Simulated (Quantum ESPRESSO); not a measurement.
PbI2:

```
Pb I
1.0
     4.55500    0.00000    0.00000
    -2.27750    3.94475    0.00000
     0.00000    0.00000    6.97700
Pb I
1 2
Cartesian
  0.0000 0.0000 0.0000
  2.2775 1.3149 5.1281
  0.0000 2.6298 1.8489
```

Base run:

| Item | Value |
| --- | --- |
| Program | Quantum ESPRESSO 7.5 |
| Functional | PBE |
| Potentials or basis | SSSP 1.3 efficiency PBE |
| Cutoff | 748 eV |
| Density cutoff | 5987 eV |
| k mesh | 7 × 7 × 4 |
| Occupations | fermi-dirac, width 0.05 eV |
| Spin | no spin polarisation |

Its results: band gap on the k mesh 2.22 eV, direct; pressure 1.7 GPa.

Problem. The run is repeated on the same cell with these changes: functional from PBE to PBEsol; potentials or basis from SSSP 1.3 efficiency PBE to GBRV 1.5 PBEsol; cutoff from 748 eV to 612 eV; density cutoff from 5987 eV to 4898 eV. What comes out?

Solution. Band gap on the k mesh 2.12 eV, direct; pressure 0.0 GPa.

Caveats: some levels on the path didn't converge; spin-orbit coupling is left out, which as a rule narrows the gap of such compounds by several tenths of an eV; this functional lacks dispersion, which binds the layers, so the pressure and a relaxed spacing across them are unreliable.

Wall-clock times with 3 atoms in the input: PBEsol band structure, 2.1 min; PBE band structure, 3.3 min. They ran on 2 MPI ranks of Intel Xeon Platinum 8375C (Ice Lake). The times give a sense of scale, and aren't a controlled comparison. The hosts were shared, so the times are rough.
